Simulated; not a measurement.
## CuI: the effect of functional

Crystal: CuI.

```
CELL_PARAMETERS angstrom
4.14402 0.00000 0.00000
0.00000 4.14402 0.00000
0.00000 0.00000 6.63767
ATOMIC_POSITIONS crystal
I 0.00000 0.50000 0.74303
I 0.50000 0.00000 0.25697
Cu 0.00000 0.00000 0.00000
Cu 0.50000 0.50000 0.00000
```

Measurements of this composition are mostly on another form, of space group No. 216.

The cell isn't the ideal one: volume scaled by 1.04.

Alike in all runs:

| Quantity | Value |
| --- | --- |
| Program | unnamed code |
| Task | single point |
| Potentials or basis | all-electron LAPW, scalar-relativistic |
| Cutoff | 247 eV (chosen from the basis error) |
| Basis error allowed | 0.002 eV/atom |
| k mesh | 7 × 7 × 4 |
| Occupations | fermi-dirac, width 0.05 eV |
| Spin | no spin polarisation |

```tsv
functional	gap on the mesh (eV)	pressure (GPa)	largest force (eV/Å)
LDA	1.35	-4.9	0.79
PBEsol	1.43	-3.1	0.54
r2SCAN	?	?	?
```

**Question.** What does the run with functional r2SCAN give?

**Answer.** gap on the mesh 2.01 eV; pressure -1.4 GPa; largest force 0.32 eV/Å.

Caveats: spin-orbit coupling is left out, which moves the levels of the heavy elements; this functional lacks dispersion, which binds the layers, so the pressure and a relaxed spacing across them are unreliable (some runs).

Wall time of the runs with 4 atoms in the input: LDA single point, 12 s; PBEsol single point, 12 s; r2SCAN single point, 14 s. They ran on 2 threads of Intel Xeon 6975P-C (Granite Rapids). The times give a sense of scale, and aren't a controlled comparison. The hosts were shared with other jobs. The program was a development build.
